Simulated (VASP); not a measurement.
Crystal: BaH4Br2O2.

```
Ba H Br O
1.0
     5.28961   -3.63418    0.00000
     5.28961    3.63418    0.00000
    -3.40301    0.00000    7.78034
Ba H Br O
2 8 4 4
Direct
  0.89914 0.10086 0.25000
  0.10086 0.89914 0.75000
  0.22609 0.59421 0.04533
  0.40579 0.77391 0.45467
  0.77391 0.40579 0.95467
  0.59421 0.22609 0.54533
  0.38535 0.75741 0.12797
  0.24259 0.61465 0.37203
  0.61465 0.24259 0.87203
  0.75741 0.38535 0.62797
  0.31106 0.25692 0.15113
  0.74308 0.68893 0.34887
  0.68893 0.74308 0.84887
  0.25692 0.31106 0.65113
  0.22991 0.75152 0.05731
  0.24848 0.77009 0.44269
  0.77009 0.24848 0.94269
  0.75152 0.22991 0.55731
```

The cell comes from a database or a generator and needn't be the stable form of this composition.

Base run:

| Item | Value |
| --- | --- |
| Program | VASP 6.6.1 |
| Functional | PBE |
| Potentials or basis | VASP PAW PBE potentials, release 64 (Ba_sv, H, Br, O) |
| Cutoff | 520 eV |
| k mesh | 4 × 4 × 3 |
| Occupations | fermi-dirac, width 0.02 eV |
| Spin | no spin polarisation |

Its results: band gap on the k mesh 4.33 eV, direct; pressure 0.0 GPa; largest force 0.115 eV/Å.

Problem. The run is repeated on the same cell with these changes: functional from PBE to r2SCAN. What comes out?

Solution. Band gap on the k mesh 4.98 eV, direct; pressure -1.5 GPa; largest force 0.458 eV/Å.

r2SCAN gives the wider gap, since meta-GGAs in the generalised Kohn-Sham scheme recover part of the derivative discontinuity.

Caveats: spin-orbit coupling is left out, which moves the levels of the heavy elements; the PAW data sets were made with another functional, which shifts forces and pressure a little (some runs).

Time and hardware: of two timed runs behind this (inputs of 18 atoms), the shorter needed 3.1 min of wall time and the longer 11 min, on one MPI rank of Intel Xeon 6975P-C (Granite Rapids). Launch command: `mpirun -np 1 vasp_std > vasp.out`. The hosts were shared with other jobs.
